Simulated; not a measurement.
InAgSe$_{2}$ in the program, settings compared

Input:

```yaml
crystal:
  lattice:
    - [0.0, 6.195555, 0.0]
    - [6.195555, 0.0, 0.0]
    - [3.097778, 3.097778, -5.943929]
  atoms:
    - { symbol: Ag, position: [0.0, 0.0, 0.0] }
    - { symbol: Ag, position: [0.75, 0.25, 0.5] }
    - { symbol: Se, position: [0.375, 0.38345, 0.75] }
    - { symbol: Se, position: [0.61655, 0.125, 0.25] }
    - { symbol: Se, position: [0.875, 0.86655, 0.75] }
    - { symbol: Se, position: [0.13345, 0.625, 0.25] }
    - { symbol: In, position: [0.5, 0.5, 0.0] }
    - { symbol: In, position: [0.25, 0.75, 0.5] }
  symmetry: { tolerance: 0.0003 }
kpoints:
  mp_grid: { grid: [4, 4, 4], shift: [0, 0, 0] }
magnetization:
  spin_polarized: false
scf:
  occupations: { method: fermi_dirac }
hamiltonian:
  pseudopotentials: { kind: paw }
  xc: pbe
basis:
  ecutwfc: 420
output:
  forces: true
  stress: true
  eigenvalues: true
relax:
  max_steps: 40
  cell: {}
```

Launch command:

```bash
dft run input.yaml --threads 1 --pin off --max-ram 2560MiB --backend cpu --events-out ev --progress --plain --runs-dir out
```

Origin of the cell: a database entry, scaled a little.

The smearing width isn't typed, so it takes its default of 0.1 eV.

Output of this run (shortened):

```
Pseudopotentials: kind: paw
Pseudopotential: Ag, paw, valence charge 19, recommended cutoff 420 eV (normal), Ag.paw
Pseudopotential: Se, paw, valence charge 16, recommended cutoff 420 eV (normal), Se.paw
Pseudopotential: In, paw, valence charge 13, recommended cutoff 420 eV (normal), In.paw
Functional definition: PBE
  exchange = pbe_x(kappa = kappa, mu = beta*pi^2/3)
  correlation = pbe_c(beta = beta)
Crystal: 8 atoms, lattice volume = 228.157 Å³
Basis set: ecut = 420 eV, 4499 PW (Γ), exchange–correlation on 90×90×100 points (8 copies of the dense FFT grid, shifted against one another)
Bands: 77, of which v1, the nominal top of the filled ones, is band 64 counted from 1 (63 counted from 0)
Symmetry: 8 space group operations
Space group: I-42d (ITA 122), of the structure as read, at distance tolerance 1.8e-3 Å
[… 7 lines left out …]
Initial density: superposition of atomic densities (neutral atoms: chi_scale 0, normalization atom), corrected by the library's trained network
Functional: x = pbe(κ = 0.804, μ = 0.219515), c = pbe(β = 0.066725)
SCF iter   1: F=—  HF=-48256.478068 eV  Δρ=7.85e-4  dr2=2.14e-3  defer=8
SCF iter   2: F=—  HF=-48256.480676 eV  Δρ=4.32e-4  dr2=4.28e-4  defer=10
SCF iter   3: F=—  HF=-48256.480938 eV  Δρ=1.45e-4  dr2=5.05e-5  defer=10
SCF iter   4: F=—  HF=-48256.480885 eV  Δρ=6.38e-5  dr2=1.06e-5  defer=10
SCF iter   5: F=—  HF=-48256.480900 eV  Δρ=2.75e-5  dr2=2.38e-6  defer=10
SCF iter   6: F=—  HF=-48256.480906 eV  Δρ=6.29e-6  dr2=1.41e-7  defer=10
SCF iter   7: F=-48256.480906 eV  HF=-48256.480906 eV  Δρ=2.75e-6  dr2=1.65e-8
relax step   1: F+E_penalty+E_count = -48256.480906 eV  Δ(F+E_penalty+E_count) = +0.000e0 eV  max|allowed force component| = 2.278e-1 eV/Å  Δτ_max = 0.0000 Å  P = +0.917 GPa  Ω = 228.157 Å³ […]
relax step   2: F+E_penalty+E_count = -48256.496082 eV  Δ(F+E_penalty+E_count) = -1.518e-2 eV  max|allowed force component| = 1.198e-1 eV/Å  Δτ_max = 0.0436 Å  P = -0.484 GPa  Ω = 233.775 Å³ […]
relax step   3: F+E_penalty+E_count = -48256.503976 eV  Δ(F+E_penalty+E_count) = -7.895e-3 eV  max|allowed force component| = 4.392e-3 eV/Å  Δτ_max = 0.0145 Å  P = -0.042 GPa  Ω = 231.910 Å³ […]
relax step   4: F+E_penalty+E_count = -48256.504308 eV  Δ(F+E_penalty+E_count) = -3.316e-4 eV  max|allowed force component| = 2.752e-3 eV/Å  Δτ_max = 0.0003 Å  P = +0.005 GPa  Ω = 231.698 Å³ […]
relax step   5: F+E_penalty+E_count = -48256.504390 eV  Δ(F+E_penalty+E_count) = -8.233e-5 eV  max|allowed force component| = 1.807e-3 eV/Å  Δτ_max = 0.0006 Å  P = +0.005 GPa  Ω = 231.702 Å³ […]
relax step   6: F+E_penalty+E_count = -48256.505033 eV  Δ(F+E_penalty+E_count) = -6.425e-4 eV  max|allowed force component| = 1.776e-3 eV/Å  Δτ_max = 0.0000 Å  P = +0.003 GPa  Ω = 231.702 Å³  stress off target by 3.14e-3 GPa […]
SCF 6 converged in 8 iterations: F = -48256.505033 eV  dr2 = 1.50e-12
basis re-selected at this cell: Δ(F+E_penalty+E_count) = -6.425e-4 eV, ΔP = -0.002 GPa vs the last step (what re-selecting the basis moved, of the pressure what is left beyond the Pulay corre […]
SCF converged after 8 iterations
Free energy (F): -48256.505033 eV
Harris-Foulkes:  -48256.505033 eV  (|F-HF|=2.18e-11)
Internal energy: -48256.491368 eV  (E = F + TS)
E sigma→0 (E₀):  -48256.498200 eV
Entropy (-TS):   -0.013665 eV (-1.708 meV/atom)
Fermi energy:    7.111910 eV
--- Per-component energies (eV) ---
  E_band       = -2524.803142
  E_kinetic    = 2012.065200
  E_local      = -20091.251277  (includes V_loc(G=0)·N_el)
  E_nonlocal   = -1482.692392
  E_hartree    = 9327.963161
  E_xc         = -1212.676888
  E_vxc        = -1055.055021  (∫ρ·V_xc dr)
  E_paw        = -23765.521650  (= ΣΔE_a)
  E_vpaw       = -563.794155  (= ΣTr[D̂ρ^β])
  E_aug_tail   = -0.001771  (compensation charges beyond the density's cutoff)
  E_ewald      = -13044.375751
  E_smearing   = -0.013665  (= −TS)
  Σ components = -48256.505033   (vs F -48256.505033, Δ=0.00e0)
--- Forces (eV/Å), atoms counted from 1 ---
  atom   1  Ag     0.000000    -0.000000     0.000000
  atom   2  Ag     0.000000    -0.000000     0.000000
  atom   3  Se    -0.001776     0.000000    -0.000000
  atom   4  Se    -0.000000     0.001776     0.000000
  atom   5  Se     0.001776     0.000000     0.000000
  atom   6  Se    -0.000000    -0.001776    -0.000000
  atom   7  In     0.000000    -0.000000     0.000000
  atom   8  In     0.000000    -0.000000     0.000000
  max |Σ_I F_I| component: 5.31e-17 eV/Å
--- Stress (GPa, compression-positive) ---
        0.002615       0.000000      -0.000000
        0.000000       0.002615      -0.000000
       -0.000000      -0.000000       0.003144
  P = ⅓ Tr σ = 0.0028 GPa (0.028 kbar)
--- Relaxed structure (5 steps of the walk, 5 accepted, 1 SCFs on fresh bases) ---
  F+E_penalty+E_count = -48256.505033 eV   max|allowed force component| = 1.776e-3 eV/Å   (the final SCF, on the basis selected at the relaxed cell)
  cell:  # Å, volume = 231.7024 Å³
    - [-5.479e-15, 6.194375, 2.605e-7]
    - [6.194375, -5.479e-15, 2.605e-7]
    - [3.097188, 3.097188, -6.038590]
  atoms:
    - { symbol: Ag, position: [-1.049e-19, 1.483e-19, 0.0] }
    - { symbol: Ag, position: [0.75, 0.25, 0.500000] }
    - { symbol: Se, position: [0.375000, 0.378715, 0.75] }
    - { symbol: Se, position: [0.621285, 0.125000, 0.250000] }
    - { symbol: Se, position: [0.875000, 0.871285, 0.75] }
    - { symbol: Se, position: [0.128715, 0.625, 0.250000] }
    - { symbol: In, position: [0.500000, 0.500000, 0.0] }
    - { symbol: In, position: [0.25, 0.75, 0.500000] }
```

The same input was run again with these changes:

1. `basis.ecutwfc` 420 → "29.4 Ry"
2. `scf.algorithm` default → direct_min; `scf.occupations.method` fermi_dirac → cold; `scf.occupations.width` default → 0.15
3. `hamiltonian.xc` pbe → r2scan; `kpoints.mp_grid.shift` [0, 0, 0] → [0.5, 0.5, 0.5]
4. `hamiltonian.pseudopotentials` { kind: paw } → { kind: nc }; `scf.n_extra_bands` default → 1

```tsv
run	end	SCF iterations	volume (Å³/atom)	max force component (eV/Å)	moment (μB)	ΔE(σ→0) (meV/atom)
base	converged	38	28.96	0.002	–	0
1	converged	38	28.96	0.002	–	0.35
2	converged	46	28.94	0.002	–	0.18
3	converged	26	28.08	0.001	–	–
4	relaxation steps ran out	294	–	–	–	–
```

Energies are compared only where functional, datasets, charge and starting cell are the same.

Caveats of the base run: the relaxation held the start's symmetry, so the end may be a saddle point.

Run 1: the cutoff lies below the datasets' advice.
Run 3: the cutoff lies below the datasets' advice; the k mesh keeps only part of the crystal's symmetry.

The base run took 120 s of wall time on 1 CPU thread(s) of a shared host, from the program's own first density.
